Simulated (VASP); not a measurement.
# GaSe (P6_3/mmc) in VASP: notebook

GaSe is run at these levels: PBE+U, PBE-based global hybrid with 30 % exact exchange; tasks: single point.

Program: VASP 6.6.1. These are calculated values, not measurements. Logs are shortened: lines on timing, memory, paths and dates and some standing lists are left out, and cuts for length are marked.

### 1 The cell of the first run

Symmetry: P6_3/mmc, No. 194, hexagonal system. The conventional cell has a = 3.742 Å, b = 3.742 Å, c = 15.919 Å, α = 90.00°, β = 90.00°, γ = 120.00°. Within 3.2 Å of Ga (site symmetry 3m) lie 1 Ga at 2.44 Å and 3 Se at 2.47 Å. Se (site symmetry 3m) has 3 Ga at 2.47 Å within 3.3 Å.

### 2 Single point, PBE+U

Contents of INCAR:

```
SYSTEM = GaSe
PREC = Accurate ; ENCUT = 500
EDIFF = 1E-6 ; ISMEAR = 0
SIGMA = 0.01 ; LREAL = .FALSE.
LASPH = .TRUE. ; NELM = 200
ALGO = Normal ; ISIF = 2
LWAVE = .FALSE. ; LCHARG = .FALSE.
LDAU = .TRUE. ; LDAUTYPE = 2
LDAUL = 2 -1 ; LDAUU = 10 0
LDAUJ = 0 0 ; LDAUPRINT = 1
GGA = PE ; NBANDS = 48
GGA_COMPAT = .FALSE. ; LUSENCCL = .FALSE.
```

Contents of KPOINTS:

```
Automatic mesh
0
G
  6 6 2
  0 0 0
```

Contents of POSCAR:

```
GaSe
1.0
    3.7420000000      0.0000000000      0.0000000000
   -1.8710000000      3.2406670610      0.0000000000
    0.0000000000      0.0000000000     15.9190000000
Ga Se
4 4
Direct
    0.3333333333      0.6666666667      0.1733489568
    0.6666666667      0.3333333333      0.6733489568
    0.3333333333      0.6666666667      0.3266510432
    0.6666666667      0.3333333333      0.8266510432
    0.3333333333      0.6666666667      0.5987216087
    0.6666666667      0.3333333333      0.0987216087
    0.3333333333      0.6666666667      0.9012783913
    0.6666666667      0.3333333333      0.4012783913
```

Potentials or basis: VASP PAW PBE potentials, release 64 (Ga_d, Se).

The run is started by

```bash
cat potpaw_PBE.64/Ga_d/POTCAR potpaw_PBE.64/Se/POTCAR > POTCAR
mpirun -np 1 vasp_std > vasp.out
```

OUTCAR:

```text
SYSTEM = GaSe
   PREC = Accurate
   ENCUT = 500
   EDIFF = 1E-6
   ISMEAR = 0
   LREAL = .FALSE.
   LASPH = .TRUE.
   NELM = 200
   ISIF = 2
   GGA = PE

 ion  position               nearest neighbor table
   1  0.333  0.667  0.173-   3 2.44   6 2.47   6 2.47   6 2.47
   2  0.667  0.333  0.673-   4 2.44   5 2.47   5 2.47   5 2.47
   3  0.333  0.667  0.327-   1 2.44   8 2.47   8 2.47   8 2.47
   4  0.667  0.333  0.827-   2 2.44   7 2.47   7 2.47   7 2.47
   5  0.333  0.667  0.599-   2 2.47   2 2.47   2 2.47
   6  0.667  0.333  0.099-   1 2.47   1 2.47   1 2.47
   7  0.333  0.667  0.901-   4 2.47   4 2.47   4 2.47
   8  0.667  0.333  0.401-   3 2.47   3 2.47   3 2.47

  LATTYP: Found a hexagonal cell.
 ALAT       =     3.7420000000
 C/A-ratio  =     4.2541421700

  Lattice vectors:

 A1 = (   3.7420000000,   0.0000000000,   0.0000000000)
 A2 = (  -1.8710000000,   3.2406670610,   0.0000000000)
 A3 = (   0.0000000000,   0.0000000000,  15.9190000000)

Analysis of symmetry for initial positions (statically):
=====================================================================
 Subroutine PRICEL returns:
 Original cell was already a primitive cell.

 Routine SETGRP: Setting up the symmetry group for a
 hexagonal supercell.

 Subroutine GETGRP returns: Found 24 space group operations
 (whereof 12 operations were pure point group operations)
 out of a pool of 24 trial point group operations.

The static configuration has the point symmetry D_3d.
 The point group associated with its full space group is D_6h.

Analysis of symmetry for dynamics (positions and initial velocities):
=====================================================================
 Subroutine PRICEL returns:
 Original cell was already a primitive cell.

 Routine SETGRP: Setting up the symmetry group for a
 hexagonal supercell.

 Subroutine GETGRP returns: Found 24 space group operations
 (whereof 12 operations were pure point group operations)
 out of a pool of 24 trial point group operations.

[... 144 lines left out ...]

atom =   1  type =  1  l = 2

 onsite density matrix

spin component  1
[... 116 lines left out ...]
  o =  1.0014  v =  0.6996 -0.0000 -0.0000 -0.7146  0.0000  0.0000  0.0000  0.0000  0.0000  0.0000      0.0000  0.0000  0.0000  0.0000  0.0000  0.0000  0.0000  0.0000  0.0000  0.0000
  o =  1.0014  v =  0.0000  0.0000  0.0000  0.0000  0.0000  0.6996 -0.0000 -0.0000 -0.7146  0.0000      0.0000  0.0000  0.0000  0.0000  0.0000  0.0000  0.0000  0.0000  0.0000  0.0000
  o =  1.0014  v = -0.0000 -0.7146 -0.0000  0.0000  0.6996 -0.0000 -0.0000 -0.0000 -0.0000 -0.0000      0.0000 -0.0000  0.0000 -0.0000 -0.0000  0.0000  0.0000  0.0000  0.0000  0.0000
  o =  1.0014  v = -0.0000 -0.0000 -0.0000 -0.0000 -0.0000 -0.0000 -0.7146 -0.0000  0.0000  0.6996      0.0000  0.0000  0.0000  0.0000  0.0000  0.0000 -0.0000  0.0000 -0.0000 -0.0000
  o =  1.0126  v =  0.0000  0.0000  0.0000  0.0000  0.0000 -0.0000 -0.0000  1.0000 -0.0000 -0.0000      0.0000  0.0000  0.0000  0.0000  0.0000  0.0000  0.0000  0.0000  0.0000  0.0000
  o =  1.0126  v = -0.0000 -0.0000  1.0000 -0.0000 -0.0000  0.0000  0.0000  0.0000  0.0000  0.0000      0.0000  0.0000  0.0000  0.0000  0.0000  0.0000  0.0000  0.0000  0.0000  0.0000
  o =  1.0179  v =  0.7146  0.0000  0.0000  0.6996  0.0000  0.0000  0.0000  0.0000  0.0000  0.0000      0.0000  0.0000  0.0000  0.0000  0.0000  0.0000  0.0000  0.0000  0.0000  0.0000
  o =  1.0179  v =  0.0000  0.0000  0.0000  0.0000  0.0000  0.7146  0.0000  0.0000  0.6996  0.0000      0.0000  0.0000  0.0000  0.0000  0.0000  0.0000  0.0000  0.0000  0.0000  0.0000
  o =  1.0179  v = -0.0000  0.6996  0.0000 -0.0000  0.7146  0.0000  0.0000  0.0000  0.0000  0.0000      0.0000  0.0000  0.0000  0.0000  0.0000  0.0000  0.0000  0.0000  0.0000  0.0000
  o =  1.0179  v =  0.0000  0.0000  0.0000  0.0000  0.0000 -0.0000  0.6996  0.0000 -0.0000  0.7146      0.0000  0.0000  0.0000  0.0000  0.0000  0.0000  0.0000  0.0000  0.0000  0.0000

 number of electron      76.0000019 magnetization

 Free energy of the ion-electron system (eV)
  ---------------------------------------------------
  ext. energy  EPLUGINS =         0.00000000
  ---------------------------------------------------
  free energy    TOTEN  =       -31.15089933 eV

  energy without entropy =      -31.15089933  energy(sigma->0) =      -31.15089933

 E-fermi :   3.4744     XC(G=0):  -9.3194

 val. band max:        3.3678852037   @ k =   0.0000   0.0000   0.0000
 cond. band min:       4.4673152939   @ k =   0.5000   0.0000   0.0000
 fundamental gap:      1.0994300902
 Fermi energy:         3.4743774669

 k-point     1 :       0.0000    0.0000    0.0000
  band No.  band energies     occupation
      1     -16.4837      2.00000
      2     -16.4837      2.00000
      3     -16.4354      2.00000
      4     -16.4354      2.00000
      5     -16.4353      2.00000
      6     -16.4353      2.00000
[... 703 lines left out ...]
     47       9.6247      0.00000
     48       9.6247      0.00000

------------------------ aborting loop because EDIFF is reached ----------------------------------------

  FORCE on cell =-STRESS in cart. coord.  units (eV):
  Direction    XX          YY          ZZ          XY          YZ          ZX
  --------------------------------------------------------------------------------------
  -------------------------------------------------------------------------------------
  Total       -1.9148472     -1.9148472     -1.9172272      0.0000000      0.0000000      0.0000000
  in kB      -15.8924452    -15.8924452    -15.9121985      0.0000000      0.0000000      0.0000000
  external PRESSURE =     -15.8990296 kB  Pullay stress =       0.0000000 kB

 VOLUME and BASIS-vectors are now :
 -----------------------------------------------------------------------------
  energy-cutoff  :      500.00
  volume of cell :      193.04
      direct lattice vectors                 reciprocal lattice vectors
     3.742000000  0.000000000  0.000000000     0.267236772  0.154289222 -0.000000000
    -1.871000000  3.240667061  0.000000000     0.000000000  0.308578444  0.000000000
     0.000000000  0.000000000 15.919000000     0.000000000 -0.000000000  0.062818016

 POSITION                                       TOTAL-FORCE (eV/Angst)
 -----------------------------------------------------------------------------------
     -0.00000      2.16044      2.75954         0.000000      0.000000     -0.324403
      1.87100      1.08022     10.71904        -0.000000      0.000000     -0.324403
     -0.00000      2.16044      5.19996         0.000000      0.000000      0.324403
      1.87100      1.08022     13.15946        -0.000000     -0.000000      0.324403
     -0.00000      2.16044      9.53105         0.000000     -0.000000      0.676583
      1.87100      1.08022      1.57155        -0.000000     -0.000000      0.676583
     -0.00000      2.16044     14.34745         0.000000      0.000000     -0.676583
      1.87100      1.08022      6.38795        -0.000000     -0.000000     -0.676583
 -----------------------------------------------------------------------------------
    total drift:                               -0.000000      0.000000      0.000000

  FREE ENERGIE OF THE ION-ELECTRON SYSTEM (eV)
  ---------------------------------------------------
  free  energy   TOTEN  =       -31.1508993345 eV

  energy  without entropy=      -31.1508993345  energy(sigma->0) =      -31.15089933
```

OSZICAR:

```text
N       E                     dE             d eps       ncg     rms          rms(c)
DAV:   1     0.756883131217E+03    0.75688E+03   -0.34862E+04  1528   0.227E+03
DAV:   2     0.971053934694E+02   -0.65978E+03   -0.63202E+03  1432   0.668E+02
DAV:   3    -0.228544800461E+02   -0.11996E+03   -0.11647E+03  1616   0.179E+02
DAV:   4    -0.313400300249E+02   -0.84855E+01   -0.84299E+01  1664   0.504E+01
DAV:   5    -0.315446457180E+02   -0.20462E+00   -0.20451E+00  1520   0.792E+00    0.774E+00
DAV:   6    -0.312087623971E+02    0.33588E+00   -0.58995E-01  1816   0.754E+00    0.461E+00
DAV:   7    -0.311452712928E+02    0.63491E-01   -0.61887E-01  1432   0.376E+00    0.687E-01
DAV:   8    -0.311496171986E+02   -0.43459E-02   -0.10424E-01  1528   0.257E+00    0.328E-01
DAV:   9    -0.311505065786E+02   -0.88938E-03   -0.96200E-03  1544   0.695E-01    0.124E-01
DAV:  10    -0.311506462053E+02   -0.13963E-03   -0.23394E-03  1648   0.239E-01    0.635E-02
DAV:  11    -0.311508324946E+02   -0.18629E-03   -0.42044E-04  1488   0.105E-01    0.289E-02
DAV:  12    -0.311508984067E+02   -0.65912E-04   -0.91979E-05  1632   0.463E-02    0.180E-02
DAV:  13    -0.311508993345E+02   -0.92778E-06   -0.97250E-06  1648   0.193E-02
   1 F= -.31150899E+02 E0= -.31150899E+02  d E =-.439019E-53
```

stdout:

```text
Offloading initialized ...    1 GPUs detected
 POSCAR found type information on POSCAR GaSe
 POSCAR found :  2 types and       8 ions
 scaLAPACK will be used selectively (only on CPU)
 LDA part: xc-table for (Slater+PW92), standard interpolation
 POSCAR, INCAR and KPOINTS ok, starting setup
 FFT: planning ... GRIDC
 FFT: planning ... GRID_SOFT
 FFT: planning ... GRID
 WAVECAR not read
 entering main loop
```

Wall time 24 s (1 × NVIDIA H100 80GB with 1 thread of AMD EPYC 7R13 (Zen 3), shared host); peak memory 1.3 GiB.

Results:

- Free energy: -31.1509 eV
- Pressure: -1.6 GPa
- Largest force: 0.677 eV/Å
- Band gap on the k mesh: 1.10 eV (least direct gap 1.21 eV)

Forces on the atoms (eV/Å):
```
Ga   0.000  0.000 -0.324
Ga   0.000  0.000 -0.324
Ga   0.000  0.000  0.324
Ga   0.000  0.000  0.324
Se   0.000  0.000  0.677
Se   0.000  0.000  0.677
Se   0.000  0.000 -0.677
Se   0.000  0.000 -0.677
```

Levels at points of the mesh, in eV from the valence-band top:
```
           k point  band 34  band 35  band 36  band 37  band 38  band 39  band 40  band 41  band 42  band 43
(0.00, 0.00, 0.00)    -1.27    -1.27    -1.18    -1.18     0.00     1.21     2.18     2.42     2.59     4.15
(0.50, 0.00, 0.00)    -2.46    -2.36    -2.27    -2.16    -1.74     1.10     1.17     1.69     1.98     3.46
(0.00, 0.00, 0.50)    -1.21    -1.21    -1.21    -0.87    -0.87     1.84     1.84     2.49     2.49     4.19
(0.50, 0.00, 0.50)    -2.43    -2.34    -2.34    -2.05    -2.05     1.35     1.35     1.60     1.60     3.33
```

Eigenvalues of the final occupation matrices:
```csv
site,spin,trace,eigenvalues
site 1 d,1,5.05,1.00 1.00 1.01 1.02 1.02
site 1 d,2,5.05,1.00 1.00 1.01 1.02 1.02
site 2 d,1,5.05,1.00 1.00 1.01 1.02 1.02
site 2 d,2,5.05,1.00 1.00 1.01 1.02 1.02
site 3 d,1,5.05,1.00 1.00 1.01 1.02 1.02
site 3 d,2,5.05,1.00 1.00 1.01 1.02 1.02
site 4 d,1,5.05,1.00 1.00 1.01 1.02 1.02
site 4 d,2,5.05,1.00 1.00 1.01 1.02 1.02
```

Caveat: this functional lacks dispersion, which binds the layers, so the pressure and a relaxed spacing across them are unreliable.

### 3 Single point, PBE-based global hybrid with 30 % exact exchange

POSCAR is that of step 2.

Contents of INCAR.step1:

```
SYSTEM = GaSe
PREC = Accurate
ENCUT = 400
EDIFF = 1E-5
ISMEAR = 0
SIGMA = 0.01
LREAL = .FALSE.
LASPH = .TRUE.
NELM = 120
ALGO = Normal
ISIF = 2
LWAVE = .TRUE.
LCHARG = .FALSE.
NBANDS = 48
GGA = PE
GGA_COMPAT = .FALSE.
LUSENCCL = .FALSE.
```

Contents of INCAR.step2:

```
SYSTEM = GaSe
PREC = Accurate
ENCUT = 400
EDIFF = 1E-6
ISMEAR = 0
SIGMA = 0.01
LREAL = .FALSE.
LASPH = .TRUE.
NELM = 120
ALGO = Normal
ISIF = 2
LWAVE = .FALSE.
LCHARG = .FALSE.
GGA = PE
LHFCALC = .TRUE.
AEXX = 0.3
PRECFOCK = Normal
NBANDS = 48
ISTART = 1
GGA_COMPAT = .FALSE.
LUSENCCL = .FALSE.
```

KPOINTS is that of step 2.

Potentials or basis: VASP PAW PBE potentials, release 64 (Ga_d, Se).

The run is started by

```bash
cat potpaw_PBE.64/Ga_d/POTCAR potpaw_PBE.64/Se/POTCAR > POTCAR
cp INCAR.step1 INCAR
mpirun -np 1 vasp_std > vasp.out
cp INCAR.step2 INCAR
mpirun -np 1 vasp_std > vasp.out
```

Wall time 17 min (1 × NVIDIA H100 80GB with 1 thread of AMD EPYC 7R13 (Zen 3), shared host); peak memory 1.3 GiB.

It converged, with:

```
Free energy            : -41.7898 eV
Pressure               : 0.1 GPa
Largest force          : 0.385 eV/Å
Band gap on the k mesh : 2.80 eV (least direct gap 2.83 eV)
```

Forces in eV/Å, atoms in the order of the input:
```
Ga   0.000  0.000 -0.284
Ga   0.000  0.000 -0.284
Ga   0.000  0.000  0.284
Ga   0.000  0.000  0.284
Se   0.000  0.000  0.385
Se   0.000  0.000  0.385
Se   0.000  0.000 -0.385
Se   0.000  0.000 -0.385
```

Stress tensor (GPa, compression positive):
```
0.16 0.00 0.00
0.00 0.16 0.00
0.00 0.00 0.06
```

Levels at points of the mesh, in eV from the valence-band top:
```
           k point  band 34  band 35  band 36  band 37  band 38  band 39  band 40  band 41  band 42  band 43
(0.00, 0.00, 0.00)    -1.43    -1.43    -1.29    -1.29     0.00     2.83     3.88     4.11     4.23     5.92
(0.50, 0.00, 0.00)    -2.88    -2.75    -2.62    -2.61    -2.06     2.80     2.81     3.46     3.75     5.34
(0.00, 0.00, 0.50)    -1.33    -1.33    -1.33    -0.91    -0.91     3.45     3.45     4.16     4.16     5.97
(0.50, 0.00, 0.50)    -2.89    -2.71    -2.71    -2.40    -2.40     3.05     3.05     3.32     3.32     5.24
```

Caveat: the PAW data sets were made with another functional, which shifts forces and pressure a little.
